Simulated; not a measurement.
A relaxation computed with an electronic-structure code, from input to last step.

```yaml
crystal:
  lattice:
    - [4.38118796, 0.0, 0.0]
    - [0.0, 4.38118796, 0.0]
    - [0.0, 0.0, 8.9822438]
  atoms:
    - { symbol: Sr, position: [0.0, 0.5, 0.66746461] }
    - { symbol: Sr, position: [0.5, 0.0, 0.33253539] }
    - { symbol: Sn, position: [0.5, 0.0, 0.94736924] }
    - { symbol: Sn, position: [0.0, 0.5, 0.05263076] }
    - { symbol: P, position: [0.0, 0.5, 0.32605664] }
    - { symbol: P, position: [0.5, 0.0, 0.67394336] }
basis:
  ecutwfc: 420
kpoints:
  mp_grid: { grid: [8, 8, 4] }
hamiltonian:
  xc: pbe
scf:
  occupations: { method: gaussian, width: 0.1 }
output:
  forces: true
  stress: true
  eigenvalues: true
relax:
  adjacent_minimum: "off"
  f_tol: 0.01
  max_steps: 40
```

```bash
dft run input.yaml --threads 2 --pin off --max-ram 5120MiB --backend cpu --events-out ev --progress --plain --runs-dir out
```

Computed with DFT PBE, scalar-relativistic, plane waves, PAW.

Of 5 frames 4 are shown, positions in Å and forces in eV/Å; the SCF threshold varies from step to step.

```xyz
6
Lattice="4.3812 0.0000 0.0000 0.0000 4.3812 0.0000 0.0000 0.0000 8.9822" Properties=species:S:1:pos:R:3:forces:R:3 pbc="T T T" step=1 free_energy_over_end_meV_per_atom=0.80
Sr    0.0000    2.1906    5.9953    0.0000    0.0000   -0.0337
Sr    2.1906    0.0000    2.9869    0.0000    0.0000    0.0337
Sn    2.1906    0.0000    8.5095    0.0000    0.0000    0.1701
Sn    0.0000    2.1906    0.4727    0.0000    0.0000   -0.1701
P     0.0000    2.1906    2.9287    0.0000    0.0000    0.2343
P     2.1906    0.0000    6.0535    0.0000    0.0000   -0.2343
6
Lattice="4.3812 0.0000 0.0000 0.0000 4.3812 0.0000 0.0000 0.0000 8.9822" Properties=species:S:1:pos:R:3:forces:R:3 pbc="T T T" step=2 free_energy_over_end_meV_per_atom=0.12
Sr    0.0000    2.1906    5.9930    0.0000    0.0000   -0.0116
Sr    2.1906    0.0000    2.9892    0.0000    0.0000    0.0116
Sn    2.1906    0.0000    8.5057    0.0000    0.0000   -0.0143
Sn    0.0000    2.1906    0.4765    0.0000    0.0000    0.0143
P     0.0000    2.1906    2.9569    0.0000    0.0000   -0.0699
P     2.1906    0.0000    6.0254    0.0000    0.0000    0.0699
6
Lattice="4.3812 0.0000 0.0000 0.0000 4.3812 0.0000 0.0000 0.0000 8.9822" Properties=species:S:1:pos:R:3:forces:R:3 pbc="T T T" step=3 free_energy_over_end_meV_per_atom=0.02
Sr    0.0000    2.1906    5.9860    0.0000    0.0000   -0.0063
Sr    2.1906    0.0000    2.9962    0.0000    0.0000    0.0063
Sn    2.1906    0.0000    8.5173    0.0000    0.0000   -0.0343
Sn    0.0000    2.1906    0.4650    0.0000    0.0000    0.0343
P     0.0000    2.1906    2.9431    0.0000    0.0000   -0.0057
P     2.1906    0.0000    6.0391    0.0000    0.0000    0.0057
6
Lattice="4.3812 0.0000 0.0000 0.0000 4.3812 0.0000 0.0000 0.0000 8.9822" Properties=species:S:1:pos:R:3:forces:R:3 pbc="T T T" step=5 free_energy_over_end_meV_per_atom=0.00
Sr    0.0000    2.1906    5.9869    0.0000    0.0000   -0.0010
Sr    2.1906    0.0000    2.9953    0.0000    0.0000    0.0010
Sn    2.1906    0.0000    8.5121    0.0000    0.0000    0.0063
Sn    0.0000    2.1906    0.4702    0.0000    0.0000   -0.0063
P     0.0000    2.1906    2.9457    0.0000    0.0000    0.0060
P     2.1906    0.0000    6.0365    0.0000    0.0000   -0.0060
```

Time: 31 s on 2 threads of Arm Neoverse V2 (shared host), peak memory 0.54 GiB.